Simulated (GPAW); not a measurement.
Crystal: LaAs.

```xyz
2
Lattice="3.9012 0.0000 0.0000 0.0000 3.9012 0.0000 0.0000 0.0000 3.3887" Properties=species:S:1:pos:R:3 pbc="T T T"
La    0.0000    0.0000    0.0000
As    1.9506    1.9506    1.6944
```

The cell comes from a database or a generator and needn't be the stable form of this composition.

Base run:

| Property | Result |
| --- | --- |
| Program | GPAW 26.7.0 |
| Functional | LDA |
| Potentials or basis | the program's PAW data sets (release 1.2.1) made for this functional |
| Cutoff | 800 eV |
| Basis | pw |
| k mesh | 7 × 7 × 8 |
| Occupations | gaussian, width 0.01 eV |
| Spin | no spin polarisation |
| Hubbard terms | La f U = 5 eV |

Its results: pressure -4.0 GPa.

Task: The run is repeated on the same cell with these changes: occupations from gaussian, width 0.01 eV to gaussian, width 0.02 eV; hubbard terms from La f U = 5 eV to none. What comes out?

Result: Pressure -4.8 GPa.

Caveats: one-centre terms of the f shell are cut off; U without spin polarisation on a metal has little footing (some runs); the U is typed as a test and isn't derived for this compound (some runs).

Not every run made on this cell is shown here.

Wall time of the runs with 2 atoms in the input: LDA single point, 39 s; LDA+U band structure, 98 s. They ran on one thread of Arm Neoverse V2. Each time covers all that its run computed. The hosts were shared with other jobs, which can slow a run.
